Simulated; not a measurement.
**What moves the pressure of Y?**

```
CELL_PARAMETERS angstrom
0.00000 2.48500 2.48500
2.48500 0.00000 2.48500
2.48500 2.48500 0.00000
ATOMIC_POSITIONS crystal
Y 0.00000 0.00000 0.00000
```

The cell is COD entry 1534898, as deposited and not checked against the literature; nothing was relaxed.

The calculation used DFT, PBE, all-electron LAPW, scalar-relativistic.

Settings: a Γ-centred 14×14×14 k mesh, Fermi–Dirac smearing of 0.03 eV, basis error target 1 meV/atom, no spin polarisation.

In this reference run the pressure is 2.4 GPa (positive in compression). Each change below is made alone, on the same k mesh, with fractional coordinates held unless an atom is moved; x, y and z are the Cartesian axes.

Q: Order the changes by the shift of the pressure, most negative first.
A. volume scaled by 1.03
B. functional pbesol
C. no relativity
D. functional lda
E. volume scaled by 0.97
F. functional r2scan

A: D (-4.2 GPa), B (-2.2 GPa), A (-1.3 GPa), C (-0.2 GPa), F (+1.0 GPa), E (+1.5 GPa).

Run times: 7 timed runs behind this took 5.6 to 7.6 s of wall time each (median 6.2 s), on one thread (processor not recorded). The program was a development build.
